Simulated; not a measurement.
Theory: DFT r2SCAN, scalar-relativistic, plane waves, PAW.

Structure of SbS:

```
CELL_PARAMETERS angstrom
4.01851 -0.02264 0.01904
0.02348 4.85902 -0.04239
0.43130 0.97378 10.26680
ATOMIC_POSITIONS crystal
Sb 0.25837 0.81225 0.42524
Sb 0.74163 0.18775 0.57476
S 0.76596 0.43446 0.36367
S 0.23404 0.56554 0.63633
```

Plane waves to 500 eV, a k mesh through Γ of 12×8×4 on the computed 4-atom cell and Gaussian smearing (0.10 eV); no spin polarisation.

Levels along Γ–X | Y–Γ–Z | R2–Γ–T2 | U2–Γ–V2, in eV from the Fermi level, sorted by energy at each point. Points in fractions of the primitive reciprocal vectors: Γ (0.000 0.000 0.000), X (0.000 0.500 0.000), Y (0.500 0.000 0.000), Z (0.000 0.000 -0.500), R2 (-0.500 -0.500 -0.500), T2 (-0.500 0.000 -0.500), U2 (0.000 -0.500 -0.500), V2 (-0.500 0.500 0.000).
```csv
point,"k (1/Å, with 2π)",band 18,band 19,band 20,band 21,band 22,band 23,band 24
Γ,0.000,-3.18,-2.37,-2.19,0.94,1.87,2.22,2.41
-,0.093,-3.05,-2.37,-2.19,0.80,1.56,2.21,2.64
-,0.185,-2.78,-2.33,-2.17,0.48,1.06,2.08,2.81
-,0.278,-2.58,-2.17,-2.13,0.06,0.55,1.86,2.82
-,0.371,-2.54,-2.10,-1.85,-0.39,0.09,1.65,2.64
-,0.464,-2.52,-2.07,-1.59,-0.79,-0.30,1.52,2.33
-,0.556,-2.43,-2.04,-1.68,-0.93,-0.56,1.51,2.00
X,0.649,-2.27,-2.04,-1.92,-0.90,-0.66,1.58,1.80
Y,0.649,-3.31,-3.15,-3.15,-1.32,-1.31,2.33,2.33
-,0.761,-3.17,-3.16,-2.74,-1.37,-1.22,2.15,2.66
-,0.873,-3.03,-3.02,-2.22,-1.40,-1.01,2.13,3.06
-,0.984,-2.93,-2.85,-1.97,-1.07,-0.63,2.19,3.10
-,1.096,-2.90,-2.66,-2.07,-0.34,-0.13,2.26,2.90
-,1.208,-2.96,-2.46,-2.23,0.39,0.52,2.28,2.66
-,1.320,-3.09,-2.33,-2.27,0.79,1.36,2.25,2.47
Γ,1.431,-3.18,-2.37,-2.19,0.94,1.87,2.22,2.41
-,1.475,-3.18,-2.37,-2.19,0.94,1.87,2.21,2.41
-,1.519,-3.18,-2.37,-2.19,0.94,1.87,2.19,2.41
-,1.563,-3.18,-2.37,-2.19,0.94,1.87,2.17,2.41
-,1.606,-3.18,-2.37,-2.19,0.94,1.87,2.15,2.41
-,1.650,-3.18,-2.37,-2.19,0.94,1.87,2.13,2.41
-,1.694,-3.18,-2.37,-2.19,0.94,1.87,2.12,2.41
Z,1.737,-3.18,-2.37,-2.19,0.94,1.87,2.11,2.41
R2,1.737,-3.72,-2.94,-2.93,1.25,1.26,3.04,3.05
-,1.885,-3.40,-3.02,-2.74,0.76,1.31,2.86,3.23
-,2.034,-3.31,-2.86,-2.45,-0.07,1.19,2.48,3.27
-,2.182,-3.30,-2.71,-2.29,-0.79,1.13,2.12,3.02
-,2.330,-2.97,-2.64,-2.18,-1.11,1.19,1.90,2.90
-,2.478,-2.86,-2.43,-2.06,-0.59,1.25,1.97,2.73
-,2.626,-2.99,-2.33,-2.25,0.54,1.40,2.15,2.55
Γ,2.775,-3.18,-2.37,-2.19,0.94,1.87,2.22,2.41
-,2.893,-3.09,-2.33,-2.27,0.79,1.36,2.25,2.47
-,3.011,-2.96,-2.46,-2.23,0.39,0.52,2.27,2.67
-,3.129,-2.90,-2.66,-2.07,-0.34,-0.13,2.24,2.91
-,3.247,-2.93,-2.85,-1.97,-1.08,-0.63,2.17,3.12
-,3.365,-3.03,-3.02,-2.22,-1.40,-1.01,2.11,3.06
-,3.483,-3.17,-3.16,-2.74,-1.37,-1.22,2.14,2.65
T2,3.602,-3.31,-3.15,-3.15,-1.32,-1.31,2.31,2.32
U2,3.602,-2.27,-2.04,-1.91,-0.90,-0.66,1.60,1.81
-,3.700,-2.43,-2.04,-1.68,-0.93,-0.56,1.52,2.01
-,3.800,-2.52,-2.07,-1.59,-0.79,-0.30,1.53,2.33
-,3.898,-2.54,-2.10,-1.85,-0.38,0.09,1.66,2.64
-,3.998,-2.58,-2.17,-2.13,0.07,0.55,1.87,2.80
-,4.097,-2.78,-2.33,-2.17,0.48,1.06,2.09,2.79
-,4.196,-3.05,-2.37,-2.19,0.81,1.56,2.21,2.64
Γ,4.295,-3.18,-2.37,-2.19,0.94,1.87,2.22,2.41
-,4.439,-2.99,-2.34,-2.24,0.53,1.41,2.15,2.56
-,4.584,-2.85,-2.44,-2.06,-0.60,1.26,1.96,2.75
-,4.729,-2.96,-2.65,-2.18,-1.12,1.20,1.90,2.90
-,4.874,-3.29,-2.72,-2.29,-0.79,1.14,2.12,3.02
-,5.019,-3.31,-2.87,-2.45,-0.08,1.20,2.48,3.27
-,5.164,-3.40,-3.02,-2.74,0.75,1.32,2.87,3.23
V2,5.309,-3.72,-2.94,-2.93,1.25,1.26,3.04,3.05
```

Spin-orbit coupling is left out, which matters for the bands of heavy elements. The cell holds layers, and where no dispersion correction was added their binding is poorly described.

Cost: 1 run of about 5.2 core-minutes, on Intel Xeon Platinum 8488C (Sapphire Rapids) (shared hosts).